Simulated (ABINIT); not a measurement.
# AlRh (Pm-3m) in ABINIT: convergence with smearing width

Aim: find how far smearing width must go before the results for AlRh settle, at PBE. This setting moves, with any that are tied to it; all else stays.

All numbers are computed with ABINIT 10.8.3 (patched build); they aren't measurements. Logs are shortened: lines on timing, memory, paths and dates and some standing lists are left out, and cuts for length are marked. The log counts tension as positive stress, the text compression.

## Step 1: The structure

It takes space group Pm-3m (No. 221, cubic). Conventional cell: a = 2.977 Å, b = 2.977 Å, c = 2.977 Å, α = 90.00°, β = 90.00°, γ = 90.00°. Around Rh (site symmetry m-3m) lie 8 Al at 2.58 Å. Around Al (site symmetry m-3m) lie 8 Rh at 2.58 Å.

The cell comes from a database or a generator and needn't be the stable form of this composition.

## Step 2: With smearing width 0.272 eV

Input file run.abi:

```
# Pseudopotentials
pp_dirpath "./"
pseudos "Rh.upf, Al.upf"

# Structure
acell 2.97732247 2.97732247 2.97732247 Angstrom
rprim
     1.0000000000     0.0000000000     0.0000000000
     0.0000000000     1.0000000000     0.0000000000
     0.0000000000     0.0000000000     1.0000000000
ntypat 2
znucl 45 13
natom 2
typat 1 2
xred
     0.5000000000     0.5000000000     0.5000000000
     0.0000000000     0.0000000000     0.0000000000

# Plane-wave basis
ecut 1197.300995 eV

# k points
kptopt 1
ngkpt 9 9 9
nshiftk 1
shiftk 0.0 0.0 0.0

# Exchange and correlation
ixc 11

# Bands and occupations
nband 14
occopt 6
tsmear 0.272 eV

# SCF cycle
nstep 100
tolvrs 1.0e-10

# Output
iomode 3
prtwf 0
prtden 0
prteig 0
prtebands 0
enunit 1
```

Potentials or basis: PseudoDojo NC SR PBE v0.4.1 standard.

Command:

```
abinit run.abi > log 2>&1
```

Wall time 37 s (1 thread of Arm Neoverse V1, shared host); peak memory 0.08 GiB.

It converged, with:

```
Free energy                                           : -3256.8197 eV
Pressure                                              : 4.7 GPa
Band gap on the k mesh                                : none (metal or under the smearing width)
Valence electrons inside the program's atomic spheres : Rh 14.17; Al 0.95
```

## Step 3: With smearing width 0.2 eV

run.abi, as its differences from that of step 2:

```diff
@@ -33,3 +33,3 @@
 occopt 6
-tsmear 0.272 eV
+tsmear 0.2 eV
```

Potentials or basis: PseudoDojo NC SR PBE v0.4.1 standard.

Command:

```
abinit run.abi > log 2>&1
```

Wall time 36 s (1 thread of Arm Neoverse V1, shared host); peak memory 0.08 GiB.

The run converged. Its results:

| Quantity | Value |
| --- | --- |
| Free energy | -3256.8212 eV |
| Pressure | 4.7 GPa |
| Band gap on the k mesh | none (metal or under the smearing width) |
| Valence electrons inside the program's atomic spheres | Rh 14.17; Al 0.95 |

## Step 4: With smearing width 0.136 eV

run.abi, as its differences from that of step 3:

```diff
@@ -33,3 +33,3 @@
 occopt 6
-tsmear 0.2 eV
+tsmear 0.136 eV
```

Command:

```
abinit run.abi > log 2>&1
```

Wall time 36 s (1 thread of Arm Neoverse V1, shared host); peak memory 0.08 GiB.

The run converged. Its results:

| Item | Value |
| --- | --- |
| Free energy | -3256.8217 eV |
| Pressure | 4.7 GPa |
| Band gap on the k mesh | none (metal or under the smearing width) |
| Valence electrons inside the program's atomic spheres | Rh 14.17; Al 0.95 |

## Step 5: With smearing width 0.1 eV

run.abi, as its differences from that of step 4:

```diff
@@ -33,3 +33,3 @@
 occopt 6
-tsmear 0.136 eV
+tsmear 0.1 eV
```

Command:

```
abinit run.abi > log 2>&1
```

Wall time 36 s (1 thread of Arm Neoverse V1, shared host); peak memory 0.08 GiB.

The run converged. Its results:

```yaml
Free_energy: -3256.8217 eV
Pressure: 4.7 GPa
Band_gap_on_the_k_mesh: none (metal or under the smearing width)
Valence_electrons_inside_the_program's_atomic_spheres: Rh 14.17; Al 0.95
```

## Step 6: With smearing width 0.05 eV

run.abi, as its differences from that of step 5:

```diff
@@ -33,3 +33,3 @@
 occopt 6
-tsmear 0.1 eV
+tsmear 0.05 eV
```

Potentials or basis: PseudoDojo NC SR PBE v0.4.1 standard.

Command:

```
abinit run.abi > log 2>&1
```

Wall time 36 s (1 thread of Arm Neoverse V1, shared host); peak memory 0.08 GiB.

It converged, with:

| Property | Result |
| --- | --- |
| Free energy | -3256.8215 eV |
| Pressure | 4.7 GPa |
| Band gap on the k mesh | none (metal or under the smearing width) |
| Valence electrons inside the program's atomic spheres | Rh 14.17; Al 0.95 |

## Step 7: With smearing width 0.025 eV

run.abi, as its differences from that of step 6:

```diff
@@ -33,3 +33,3 @@
 occopt 6
-tsmear 0.05 eV
+tsmear 0.025 eV
```

Command:

```
abinit run.abi > log 2>&1
```

Wall time 36 s (1 thread of Arm Neoverse V1, shared host); peak memory 0.08 GiB.

Results (log left out):

- Free energy: -3256.8214 eV
- Pressure: 4.7 GPa
- Band gap on the k mesh: none (metal or under the smearing width)
- Valence electrons inside the program's atomic spheres: Rh 14.17; Al 0.95

## Step 8: With smearing width 0.01 eV

run.abi, as its differences from that of step 7:

```diff
@@ -33,3 +33,3 @@
 occopt 6
-tsmear 0.025 eV
+tsmear 0.01 eV
```

Potentials or basis: PseudoDojo NC SR PBE v0.4.1 standard.

Command:

```
abinit run.abi > log 2>&1
```

run.abo:

```text
.Version 10.8.3 of ABINIT
 Symmetries : space group Pm -3 m (#221); Bravais cP (primitive cubic)
================================================================================
 Values of the parameters that define the memory need of the present run
     intxc =       0    ionmov =       0      iscf =       7    lmnmax =       6
     lnmax =       6     mgfft =      36  mpssoang =       3    mqgrid =    3001
     natom =       2  nloc_mem =       1    nspden =       1   nspinor =       1
    nsppol =       1      nsym =      48    n1xccc =    2501    ntypat =       2
    occopt =       6   xclevel =       2
       mpw =        2498          nfft =       46656          nkpt =          35
================================================================================
================================================================================

--------------------------------------------------------------------------------
------------- Echo of variables that govern the present computation ------------
--------------------------------------------------------------------------------
 -outvars: echo values of preprocessed input variables --------
            acell      5.6263240568E+00  5.6263240568E+00  5.6263240568E+00 Bohr
              amu      1.02905500E+02  2.69815390E+01
             ecut      4.40000000E+01 Hartree
           enunit           1
              ixc          11
         kptrlatt        9    0    0      0    9    0      0    0    9
          kptrlen      5.06369165E+01
            natom           2
            nband          14
            ngfft          36      36      36
             nkpt          35
            nstep         100
             nsym          48
           ntypat           2
           occopt           6
           prtden           0
        prtebands           0
           prteig           0
            prtwf           0
          spgroup         221
           tolvrs      1.00000000E-10
           tsmear      3.67493222E-04 Hartree
            typat      1  2
           xangst      1.4886612350E+00  1.4886612350E+00  1.4886612350E+00
                       0.0000000000E+00  0.0000000000E+00  0.0000000000E+00
            xcart      2.8131620284E+00  2.8131620284E+00  2.8131620284E+00
                       0.0000000000E+00  0.0000000000E+00  0.0000000000E+00
             xred      5.0000000000E-01  5.0000000000E-01  5.0000000000E-01
                       0.0000000000E+00  0.0000000000E+00  0.0000000000E+00
            znucl       45.00000   13.00000

================================================================================

 chkinp: Checking input parameters for consistency.

================================================================================
== DATASET  1 ==================================================================

--- !DatasetInfo
iteration_state: {dtset: 1, }
dimensions: {natom: 2, nkpt: 35, mband: 14, nsppol: 1, nspinor: 1, nspden: 1, mpw: 2498, }
cutoff_energies: {ecut:  44.0, pawecutdg:  -1.0, }
electrons: {nelect:   2.00000000E+01, charge:   0.00000000E+00, occopt:   6.00000000E+00, tsmear:   3.67493222E-04, }
meta: {optdriver: 0, ionmov: 0, optcell: 0, iscf: 7, paral_kgb: 0, }
...

 Exchange-correlation functional for the present dataset will be:
  GGA: Perdew-Burke-Ernzerhof functional - ixc=11
  J.P.Perdew, K.Burke, M.Ernzerhof, PRL 77, 3865 (1996)

 Real(R)+Recip(G) space primitive vectors, cartesian coordinates (Bohr,Bohr^-1):
 R(1)=  5.6263241  0.0000000  0.0000000  G(1)=  0.1777359  0.0000000  0.0000000
 R(2)=  0.0000000  5.6263241  0.0000000  G(2)=  0.0000000  0.1777359  0.0000000
 R(3)=  0.0000000  0.0000000  5.6263241  G(3)=  0.0000000  0.0000000  0.1777359
 Unit cell volume ucvol=  1.7810423E+02 bohr^3
 Angles (23,13,12)=  9.00000000E+01  9.00000000E+01  9.00000000E+01 degrees

 getcut: wavevector=  0.0000  0.0000  0.0000  ngfft=  36  36  36
         ecut(hartree)=     44.000   => boxcut(ratio)=   2.14282

--- Pseudopotential description ------------------------------------------------
- pspini: atom type   1  psp file is ./Rh.upf
12 -101130 2 -1 1568                          pspcod,pspxc,lmax,lloc,mmax
     nproj     2     2     2

- pspini: atom type   2  psp file is ./Al.upf
12 -101130 2 -1 1876                          pspcod,pspxc,lmax,lloc,mmax
     nproj     2     2     2

   5.09384001E+02                                ecore*ucvol(ha*bohr**3)
--------------------------------------------------------------------------------

================================================================================

--- !BeginCycle
iteration_state: {dtset: 1, }
solver: {iscf: 7, nstep: 100, nline: 4, wfoptalg: 0, }
tolerances: {tolvrs: 1.00E-10, }
...

     iter   Etot(hartree)      deltaE(h)  residm     vres2
 ETOT  1  -119.47052781176    -1.195E+02 2.159E-01 3.556E+02
 ETOT  2  -119.36899071911     1.015E-01 1.764E-02 1.507E+03
 ETOT  3  -119.68353084206    -3.145E-01 3.456E-03 1.452E+01
 ETOT  4  -119.68570774343    -2.177E-03 1.136E-03 1.564E+00
 ETOT  5  -119.68597482064    -2.671E-04 2.612E-04 1.177E-02
 ETOT  6  -119.68597652279    -1.702E-06 5.692E-04 3.123E-05
 ETOT  7  -119.68597652935    -6.561E-09 1.137E-04 7.675E-07
 ETOT  8  -119.68597652947    -1.156E-10 2.539E-04 6.411E-08
 ETOT  9  -119.68597652948    -9.791E-12 8.582E-05 1.050E-09
 ETOT 10  -119.68597652948    -1.407E-12 1.130E-04 1.112E-12

 At SCF step   10       vres2   =  1.11E-12 < tolvrs=  1.00E-10 =>converged.

 Cartesian components of stress tensor (hartree/bohr^3)
  sigma(1 1)= -1.60542776E-04  sigma(3 2)=  0.00000000E+00
  sigma(2 2)= -1.60542776E-04  sigma(3 1)=  0.00000000E+00
  sigma(3 3)= -1.60542776E-04  sigma(2 1)=  0.00000000E+00

--- !ResultsGS
iteration_state: {dtset: 1, }
comment   : Summary of ground state results
lattice_vectors:
- [  5.6263241,   0.0000000,   0.0000000, ]
- [  0.0000000,   5.6263241,   0.0000000, ]
- [  0.0000000,   0.0000000,   5.6263241, ]
lattice_lengths: [   5.62632,    5.62632,    5.62632, ]
lattice_angles: [ 90.000,  90.000,  90.000, ] # degrees, (23, 13, 12)
lattice_volume:   1.7810423E+02
convergence: {deltae: -1.407E-12, res2:  1.112E-12, residm:  1.130E-04, diffor: null, }
etotal    :  -1.19685977E+02
entropy   :   0.00000000E+00
fermie    :   4.85750098E-01
cartesian_stress_tensor: # hartree/bohr^3
- [ -1.60542776E-04,   0.00000000E+00,   0.00000000E+00, ]
- [  0.00000000E+00,  -1.60542776E-04,   0.00000000E+00, ]
- [  0.00000000E+00,   0.00000000E+00,  -1.60542776E-04, ]
pressure_GPa:   4.7233E+00
xred      :
- [  5.0000E-01,   5.0000E-01,   5.0000E-01, Rh]
- [  0.0000E+00,   0.0000E+00,   0.0000E+00, Al]
cartesian_forces: # hartree/bohr
- [ -0.00000000E+00,  -0.00000000E+00,  -0.00000000E+00, ]
- [ -0.00000000E+00,  -0.00000000E+00,  -0.00000000E+00, ]
force_length_stats: {min:   0.00000000E+00, max:   0.00000000E+00, mean:   0.00000000E+00, }
...

 Integrated electronic density in atomic spheres:
 ------------------------------------------------
 Atom  Sphere_radius  Integrated_density
    1        2.00000         14.17117153
    2        2.00000          0.95322044
================================================================================

 ----iterations are completed or convergence reached----

 Mean square residual over all n,k,spin=   71.070E-08; max=  11.305E-05
 reduced coordinates (array xred) for    2 atoms
       0.500000000000      0.500000000000      0.500000000000
       0.000000000000      0.000000000000      0.000000000000
 rms dE/dt=  0.0000E+00; max dE/dt=  0.0000E+00; dE/dt below (all hartree)
    1       0.000000000000      0.000000000000      0.000000000000
    2       0.000000000000      0.000000000000      0.000000000000

 cartesian coordinates (angstrom) at end:
    1      1.48866123500000     1.48866123500000     1.48866123500000
    2      0.00000000000000     0.00000000000000     0.00000000000000

 cartesian forces (hartree/bohr) at end:
    1     -0.00000000000000    -0.00000000000000    -0.00000000000000
    2     -0.00000000000000    -0.00000000000000    -0.00000000000000
 frms,max,avg= 0.0000000E+00 0.0000000E+00   0.000E+00  0.000E+00  0.000E+00 h/b

 cartesian forces (eV/Angstrom) at end:
    1     -0.00000000000000    -0.00000000000000    -0.00000000000000
    2     -0.00000000000000    -0.00000000000000    -0.00000000000000
 frms,max,avg= 0.0000000E+00 0.0000000E+00   0.000E+00  0.000E+00  0.000E+00 e/A
 length scales=  5.626324056811  5.626324056811  5.626324056811 bohr
              =  2.977322470000  2.977322470000  2.977322470000 angstroms
 Fermi (or HOMO) energy (eV) =  13.21793   Average Vxc (eV)= -12.62618
 Eigenvalues (   eV  ) for nkpt=  35  k points:
 kpt#   1, nband= 14, wtk=  0.00137, kpt=  0.0000  0.0000  0.0000 (reduced coord)
 -65.53265  -33.39435  -33.39435  -33.39435    2.50891    8.38570    8.38570   11.64214
  11.64214   11.64214   18.42609   18.42609   18.42609   22.92446
 prteigrs : prtvol=0 or 1, do not print more k-points.

--- !EnergyTerms
iteration_state     : {dtset: 1, }
comment             : Components of total free energy in Hartree
kinetic             :  3.98972879387601E+01
hartree             :  2.88520339610743E+01
xc                  : -2.01210468645246E+01
Ewald energy        : -8.24083458813135E+01
psp_core            :  2.86003319288429E+00
local_psp           : -9.62500031296929E+01
non_local_psp       :  7.48406599844369E+00
internal            : -1.19685974784369E+02
'-kT*entropy'       : -1.74511002968424E-06
total_energy        : -1.19685976529479E+02
total_energy_eV     : -3.25682133557106E+03
band_energy         : -8.09363787610691E+00
...

 Cartesian components of stress tensor (hartree/bohr^3)
  sigma(1 1)= -1.60542776E-04  sigma(3 2)=  0.00000000E+00
  sigma(2 2)= -1.60542776E-04  sigma(3 1)=  0.00000000E+00
  sigma(3 3)= -1.60542776E-04  sigma(2 1)=  0.00000000E+00

-Cartesian components of stress tensor (GPa)         [Pressure=  4.7233E+00 GPa]
- sigma(1 1)= -4.72333153E+00  sigma(3 2)=  0.00000000E+00
- sigma(2 2)= -4.72333153E+00  sigma(3 1)=  0.00000000E+00
- sigma(3 3)= -4.72333153E+00  sigma(2 1)=  0.00000000E+00

== END DATASET(S) ==============================================================
================================================================================

 -outvars: echo values of variables after computation  --------
            acell      5.6263240568E+00  5.6263240568E+00  5.6263240568E+00 Bohr
           etotal     -1.1968597653E+02
            fcart     -0.0000000000E+00 -0.0000000000E+00 -0.0000000000E+00
                      -0.0000000000E+00 -0.0000000000E+00 -0.0000000000E+00
           strten     -1.6054277552E-04 -1.6054277552E-04 -1.6054277552E-04
                       0.0000000000E+00  0.0000000000E+00  0.0000000000E+00
           xangst      1.4886612350E+00  1.4886612350E+00  1.4886612350E+00
                       0.0000000000E+00  0.0000000000E+00  0.0000000000E+00
             xred      5.0000000000E-01  5.0000000000E-01  5.0000000000E-01
                       0.0000000000E+00  0.0000000000E+00  0.0000000000E+00
 Calculation completed.
```

It took 36 s on 1 thread of Arm Neoverse V1, shared host; peak memory 0.08 GiB.

What came out:

```yaml
Free_energy: -3256.8213 eV
Pressure: 4.7 GPa
Band_gap_on_the_k_mesh: none (metal or under the smearing width)
Valence_electrons_inside_the_program's_atomic_spheres: Rh 14.17; Al 0.95
```

## Step 9: Result

| smearing width | energy less the tightest run (meV/atom) | pressure (GPa) | SCF cycles | CPU time (s) | peak memory (GiB) |
| --- | --- | --- | --- | --- | --- |
| 0.272 eV | 0.81 | 4.65 | 10 | 37 | 0.08 |
| 0.2 eV | 0.07 | 4.69 | 10 | 36 | 0.08 |
| 0.136 eV | -0.16 | 4.71 | 10 | 36 | 0.08 |
| 0.1 eV | -0.18 | 4.72 | 10 | 36 | 0.08 |
| 0.05 eV | -0.09 | 4.72 | 10 | 36 | 0.08 |
| 0.025 eV | -0.04 | 4.72 | 10 | 36 | 0.08 |
| 0.01 eV | 0.00 | 4.72 | 10 | 36 | 0.08 |

Against the tightest run, the energy stays within 1 meV/atom from 0.272 eV on; the pressure stays within 0.1 GPa from 0.272 eV on. Narrower smearing needs a denser k mesh, so at a fixed mesh the narrowest width isn't the most accurate. The tightest run that finished is the yardstick and may itself not be fully converged.
